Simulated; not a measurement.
**H₂SO₄: field gradients at two levels of theory**

Cell: a computed structure from the Materials Project (it need not be an observed phase), taken as it stands.

Space group Cc (No. 9); a = 8.1823, b = 4.8173, c = 9.0837 Å, β = 110.65°.

```
site  Wyckoff  site symmetry       x       y       z
  H1       4a              1  0.5827  0.8837  0.6097
  H3       4a              1  0.2595  0.0129  0.8317
   S       4a              1  0.4822  0.6105  0.7447
  O7       4a              1  0.4999  0.8173  0.8634
  O8       4a              1  0.4822  0.7543  0.5882
 O11       4a              1  0.1462  0.9141  0.7953
 O12       4a              1  0.8357  0.9246  0.6971
```

One atom of each set is listed; the run and its k-mesh use a cell of 14 atoms with edges of 4.75, 4.75, 9.08 Å.

First run. All values are calculated (DFT, PBE, plane waves and PAW, scalar-relativistic, 420 eV cutoff, Γ-centred 5×5×3 k-points, Fermi–Dirac smearing 0.02 eV), not measured.

| site | V_zz (10²¹ V/m²) | η |
| --- | --- | --- |
| H1 | 3.31 | 0.13 |
| H3 | 3.51 | 0.10 |
| S | -5.97 | 0.79 |
| O7 | 12.12 | 0.10 |
| O8 | 15.22 | 0.97 |
| O11 | 15.49 | 0.92 |
| O12 | 13.03 | 0.12 |

Second run. The same atoms and settings, except that the functional is r2SCAN and the cutoff is 500 eV.

Problem. What does the second run give?

Solution. 

| site | V_zz | η | change of V_zz |
| --- | --- | --- | --- |
| H1 | 3.21 | 0.14 | -0.10 |
| H3 | 3.41 | 0.11 | -0.10 |
| S | -6.43 | 0.78 | -0.46 |
| O7 | 12.59 | 0.09 | +0.47 |
| O8 | 15.65 | 0.97 | +0.43 |
| O11 | 15.88 | 0.92 | +0.39 |
| O12 | 13.43 | 0.11 | +0.40 |

The largest change of V_zz is on O7, from 12.12 to 12.59. In per cent, |V_zz| changes by -3 on H, +8 on S, +3 to +4 on O (all sites that start above 0.5).

For the first run: The largest force is 0.3 eV/Å, so the atoms aren't at the calculated equilibrium and relaxing them would move these values.
For the second run: The largest force is 0.5 eV/Å, so the atoms aren't at the calculated equilibrium and relaxing them would move these values.

Of two timed runs behind this (inputs of 14 atoms), the shorter took 15 s of wall time and the longer 31 s, on one thread of Intel Xeon Platinum 8488C (Sapphire Rapids). Launch command: `dft run input.yaml --threads 1 --pin off --max-ram 2560MiB --backend cpu --events-out ev --progress --plain --runs-dir out`. The hosts were shared with other jobs. The program was a development build.
